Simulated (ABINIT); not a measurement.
ScAs:

```xyz
2
Lattice="0.0000 2.7320 2.7320 2.7320 0.0000 2.7320 2.7320 2.7320 0.0000" Properties=species:S:1:pos:R:3 pbc="T T T"
As    2.7320    2.7320    2.7320
Sc    0.0000    0.0000    0.0000
```

```yaml
Program: ABINIT 10.8.3 (patched build)
Task: single point
Functional: PBE
Potentials_or_basis: JTH PAW PBE v2.0
Cutoff: 408 eV
k_mesh: 8 × 8 × 8
Occupations: fermi-dirac, width 0.05 eV
Spin: no spin polarisation
```

On this cell: pressure 0.9 GPa; largest force zero by symmetry; band gap on the k mesh none (metal or under the smearing width).

The same run follows on a disturbed copy (atoms moved at random, drawn with an rms of 0.05 Å):

```
As Sc
1.0
     0.00000    2.73200    2.73200
     2.73200    0.00000    2.73200
     2.73200    2.73200    0.00000
As Sc
1 1
Direct
  0.48742 0.50239 0.50138
  0.01640 0.99181 0.99242
```

Q: What changes?

A: The energy (extrapolated to zero smearing) moves by +12.3 meV/atom; pressure 1.2 GPa; largest force 0.534 eV/Å; band gap on the k mesh none (metal or under the smearing width).

Forces in eV/Å, atoms in the order of the input:
```
As  -0.312  0.319  0.293
Sc   0.312 -0.319 -0.293
```

Stress tensor (GPa, compression positive):
```
 1.24  0.16  0.14
 0.16  1.26 -0.15
 0.14 -0.15  1.20
```

Timing: of two timed runs behind this (PBE single point; inputs of 2 atoms), the shorter took 24 s of wall time and the longer 2.9 min, on one thread of Intel Xeon Platinum 8259CL (Skylake/Cascade Lake). Launch command: `abinit run.abi > log 2>&1`. The hosts were shared, so the times are rough.
